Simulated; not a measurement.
# BaZnSO, a database entry at a rescaled volume

```
CELL_PARAMETERS angstrom
1.97012 6.39193 0.00000
1.97012 -6.39193 0.00000
0.00000 0.00000 -6.08407
ATOMIC_POSITIONS crystal
Ba 0.39205 0.60795 0.75000
Ba 0.60795 0.39205 0.25000
Zn 0.09778 0.90222 0.75000
Zn 0.90222 0.09778 0.25000
S 0.69394 0.30606 0.75000
S 0.30606 0.69394 0.25000
O 0.00000 0.00000 0.00000
O 0.00000 0.00000 0.50000
```

Single point with r2SCAN, no spin polarisation. Cutoff 500 eV, PAW datasets, 7×7×4 Γ-centred k mesh, fermi-dirac filling (width 0.1 eV).

- Contacts: Zn–O at 1.97 Å: least valence density 0.58 e/Å³ and ELF 0.18 there. Zn–S at 2.32 Å: least valence density 0.48 e/Å³ and ELF 0.31 there. Ba–O at 2.85 Å: least valence density 0.17 e/Å³ and ELF 0.09 there, a closed-shell (ionic or weak) contact. Both are smooth PAW fields, read partly inside the augmentation spheres.
- Formation energy: -2.05 eV an atom against the elements' usual phases (free molecules for gases, crystals otherwise, with no correction for O₂ or N₂), so it is bound against them; other compounds may still compete. Relaxing would lower it.
- Stress: The pressure is 1.3 GPa (compression positive), so with the atoms held at these fractions the cell would first expand.
- Charges: Bader charges in e: Ba +1.52, Zn +1.06, S -1.19, O -1.39. In the mean Ba gives up most and O takes most.
- Electronic structure: The gap is 2.65 eV, indirect (the least direct gap found is 3.03 eV).

Origin: a database entry at a rescaled volume.

The run behind this (8 atoms in its input) took 2.6 min of wall time on one thread (processor not recorded). The program was a development build.
